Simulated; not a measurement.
## Al₂O₃ (R-3c), frozen normal mode

Computed with DFT r2SCAN, scalar-relativistic, plane waves, PAW. Cutoff 500 eV, Γ-centred 6×6×6 k-points, Gaussian smearing of 0.05 eV. No spin polarisation. Energies are free energies at this smearing, counted from the undisturbed cell; pressure is positive in compression.

The starting cell (relaxed at this level):

```xyz
10
Lattice="2.3796 1.3738 4.3316 -2.3796 1.3738 4.3316 0.0000 -2.7477 4.3316" Properties=species:S:1:pos:R:3 pbc="T T T"
Al    0.0000    0.0000   11.0706
Al    0.0000    0.0000    8.4218
Al    0.0000    0.0000    1.9243
Al    0.0000    0.0000    4.5731
O    -0.9214   -1.3738    5.4145
O     1.6505   -0.1111    5.4145
O    -0.7291    1.4849    5.4145
O     0.9214    1.3738    7.5804
O    -1.6505    0.1111    7.5804
O     0.7291   -1.4849    7.5804
```

A zone-centre mode of this cell is frozen in: each atom moves by x times its row below, so x is the largest displacement.
```
atom ux uy uz
 Al1  -0.707  -0.707   0.000
 Al2   0.137  -0.991   0.000
 Al3   0.707   0.707   0.000
 Al4  -0.137   0.991   0.000
  O5  -0.237  -0.089   0.179
  O6   0.186  -0.463  -0.142
  O7  -0.349  -0.642  -0.038
  O8   0.237   0.089  -0.179
  O9  -0.186   0.463   0.142
 O10   0.349   0.642   0.038
```

| x (Å) | ΔE (meV/cell) | force along the mode (eV/Å) | pressure (GPa) | gap on the mesh (eV) |
| --- | --- | --- | --- | --- |
| -0.2000 | 3290.8 | 33.43 | 12.3 | 5.50 |
| -0.1500 | 1843.4 | 24.60 | 6.8 | 6.11 |
| -0.1000 | 821.4 | 16.33 | 2.9 | 6.64 |
| 0.0000 | 0.0 | 0.00 | 0.0 | 7.14 |
| 0.0500 | 213.7 | -8.63 | 0.7 | 6.97 |
| 0.1000 | 873.1 | -17.85 | 2.9 | 6.70 |
| 0.1500 | 2011.3 | -27.80 | 6.5 | 6.34 |
| 0.2000 | 3667.1 | -38.57 | 11.6 | 5.92 |

Timing: 8 of the runs behind this (r2SCAN single point; inputs of 10 atoms) took 3.2 to 23 s of wall time each (median 23 s), on 2 threads of AMD EPYC 9R45 (Zen 5) or Intel Xeon Platinum 8175M (Skylake/Cascade Lake). Launch command: `dft run input.yaml --threads 2 --pin off --max-ram 5120MiB --backend cpu --events-out ev --progress --plain --runs-dir out`. The hosts were shared, and the program was a development build.
